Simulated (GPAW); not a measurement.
Runs of GPAW 26.7.0 on SnO. Symmetry: P4/nmm, No. 129, tetragonal system. The conventional cell has a = 3.814 Å, b = 3.814 Å, c = 4.887 Å, α = 90.00°, β = 90.00°, γ = 90.00°. Around Sn (site symmetry 4mm) lie 4 O at 2.23 Å. O (site symmetry -4m2) has 4 Sn at 2.23 Å as nearest neighbours. The cell is a database's computed one.

```csv
task,level,potentials or basis,cell,k mesh,optimizer,fmax,max steps,convergence,gap on the mesh (eV),pressure (GPa),relaxed volume (Å³/atom)
relaxation of cell and atoms,PBEsol+D3,"PAW data sets generated in the run's folder for this functional, pw",relaxed,5 × 5 × 4,BFGS,0.02 eV/Å,60,density=1e-05 forces=0.0001,none,0.0,16.46
single point,TB-mBJ,"GPAW PAW data sets for LDA (gpaw-data 1.2.1), pw",as given,6 × 6 × 6,-,-,-,-,0.24,-,-
relaxation of cell and atoms,PBEsol+D4,"PAW data sets generated in the run's folder for this functional, pw",relaxed,5 × 5 × 4,BFGS,0.02 eV/Å,60,density=1e-05 forces=0.0001,none,0.0,16.38
relaxation of cell and atoms,PBEsol+D3(BJ)+ATM,"PAW data sets generated in the run's folder for this functional, pw",relaxed,5 × 5 × 4,BFGS,0.02 eV/Å,60,density=1e-05 forces=0.0001,none,0.0,(b)
relaxation of cell and atoms,PBEsol+D3(BJ),"PAW data sets generated in the run's folder for this functional, pw",relaxed,5 × 5 × 4,BFGS,0.02 eV/Å,60,density=1e-05 forces=0.0001,none,0.0,16.08
relaxation of cell and atoms,PBEsol,"PAW data sets generated in the run's folder for this functional, pw",relaxed,5 × 5 × 4,BFGS,0.02 eV/Å,60,density=1e-05 forces=0.0001,(a),-0.1,17.07
```

Alike in all rows: no spin polarisation; cutoff (eV) 800; smearing fermi-dirac 0.05 eV.

Fill in the values left out.

(a) 0.29; (b) 16.18.

Caveats: the real-space grid changes only in steps as the cell moves (some runs); pairwise dispersion overbinds metals, which lowers pressure and volume (some runs); spin-orbit coupling is left out, which moves the levels of the heavy elements (some runs); a model potential gives levels but no total energy (some runs); the PAW data sets were made with another functional, which shifts forces and pressure a little (some runs); an odd mesh through Γ misses points on the zone boundary, where band edges often lie (some runs).

A k mesh can miss the band edges, and the runs leave out spin-orbit coupling on Sn.

A gap of «none» marks a metal or a gap under the smearing width.

Run times: 6 timed runs behind this (inputs of 4 atoms) took 4.5 to 6.3 min of wall time each (median 6.1 min), on one thread of Arm Neoverse V1 or Arm Neoverse V2. Of these: TB-mBJ single point, 4.5 min; PBEsol cell relaxation, 5.4 min; PBEsol+D3 cell relaxation, 6 min; PBEsol+D3(BJ) cell relaxation, 6.2 min; PBEsol+D4 cell relaxation, 6.2 min. This isn't a like-for-like benchmark. The hosts were shared, so the times are rough.
